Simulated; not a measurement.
LuP:

```
CELL_PARAMETERS angstrom
0.00000 2.76186 2.76186
2.76186 0.00000 2.76186
2.76186 2.76186 0.00000
ATOMIC_POSITIONS crystal
Lu 0.00000 0.00000 0.00000
P 0.50000 0.50000 0.50000
```

The cell comes from a database or a generator and needn't be the stable form of this composition.

Base run:

| Quantity | Value |
| --- | --- |
| Program | unnamed code |
| Functional | PBE |
| Potentials or basis | all-electron LAPW, scalar-relativistic |
| Cutoff | 209 eV (chosen from the basis error) |
| Basis error allowed | 0.001 eV/atom |
| k mesh | 8 × 8 × 8 |
| Occupations | gaussian, width 0.02 eV |
| Spin | no spin polarisation |

Its results: band gap on the k mesh none (metal or under the smearing width); pressure 0.1 GPa.

The run is repeated on the same cell with these changes: functional from PBE to RPBE. What comes out?

Band gap on the k mesh none (metal or under the smearing width); pressure 2.6 GPa.

RPBE binds less tightly than PBE, so the same cell stands under more pressure.

Wall-clock times with 2 atoms in the input: PBE single point, 7.1 s; RPBE single point, 7.1 s. They ran on one thread of Arm Neoverse V1. The times give a sense of scale, and aren't a controlled comparison. The hosts were shared, so the times are rough. The program was a development build.
